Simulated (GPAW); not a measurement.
SrO:

```xyz
2
Lattice="0.0000 2.5663 2.5663 2.5663 0.0000 2.5663 2.5663 2.5663 0.0000" Properties=species:S:1:pos:R:3 pbc="T T T"
Sr    2.5663    2.5663    2.5663
O     0.0000    0.0000    0.0000
```

```yaml
Program: GPAW 26.7.0
Task: relaxation of cell and atoms
Functional: BLYP
Dispersion: D4
Potentials_or_basis: PAW data sets generated in the run's folder for this functional
Cutoff: 800 eV
Basis: pw
k_mesh: 9 × 9 × 9
Occupations: fermi-dirac, width 0.05 eV
Spin: no spin polarisation
```

At the start: pressure 3.3 GPa; volume 16.90 Å³/atom.

Where does the relaxation end?

Over 3 steps the energy falls by 6.5 meV/atom and the volume is 17.49 Å³/atom (+3.5 %); space group Fm-3m (No. 225, to 0.05 Å).

The path:
```tsv
step	energy change (eV)	largest force (eV/Å)	pressure (GPa)	volume (Å³)
1	0.0000	0.0000	3.32	33.80
2	-0.0048	0.0000	2.58	34.06
3	-0.0130	0.0000	0.10	34.99
```

Final structure:
```xyz
2
Lattice="0.0000 2.5959 2.5959 2.5959 0.0000 2.5959 2.5959 2.5959 0.0000" Properties=species:S:1:pos:R:3 pbc="T T T"
Sr    2.5959    2.5959    2.5959
O     0.0000    0.0000    0.0000
```

Caveat: the real-space grid changes only in steps as the cell moves.

The BLYP+D4 cell relaxation behind this (2 atoms in its input) took 98 s on one thread of Arm Neoverse V1. The host was shared with other jobs.
